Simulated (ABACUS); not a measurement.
**SiRu under changes of volume**

One of the cells (12.399 Å³/atom); the others are scaled copies at fixed shape and fractional positions:

```
CELL_PARAMETERS angstrom
2.91612 0.00000 0.00000
0.00000 2.91612 0.00000
0.00000 0.00000 2.91612
ATOMIC_POSITIONS crystal
Ru 0.00000 0.00000 0.00000
Si 0.50000 0.50000 0.50000
```

The cell comes from a database or a generator and needn't be the stable form of this composition.

* Program: ABACUS 3.10.1
* Functional: PBE
* Potentials or basis: PseudoDojo NC SR 0.4.1 PBE standard
* Cutoff: 1143 eV
* Density cutoff: 4572 eV
* Basis: plane waves
* k mesh: 9 × 9 × 9
* Occupations: fermi-dirac, width 0.05 eV
* Spin: no spin polarisation

```tsv
volume (Å³/atom)	energy over the lowest point (meV/atom)	pressure (GPa)
11.655	77.42	26.1
11.903	?	?
12.151	18.97	12.0
12.399	5.05	6.0
12.647	0.00	0.6
12.895	2.90	-4.2
13.143	12.92	-8.6
```

Q: What does the run at 11.903 Å³/atom give?

A: Energy over the lowest point 42.76 meV/atom; pressure 18.7 GPa.

Worked out: A Birch-Murnaghan fit of order 3 (a polynomial in V^(-2/3)) to the other rows has its minimum at 12.68 Å³/atom with B0 = V·E''(V) = 259 GPa and B' = 4.4. It gives 42.71 meV/atom at 11.903 Å³/atom, against the run's 42.76, and -dE/dV = 18.8 GPa, against 18.7.

Energies are extrapolated to zero smearing.

Timing: 7 timed runs behind this (PBE equation of state; inputs of 2 atoms) needed 4 to 8 s of wall time each (median 6.5 s), on 4 MPI ranks of Intel Xeon Platinum 8259CL (Skylake/Cascade Lake). Launch command: `OMP_NUM_THREADS=1 mpirun -np 4 abacus > log`. The hosts were shared, so the times are rough.
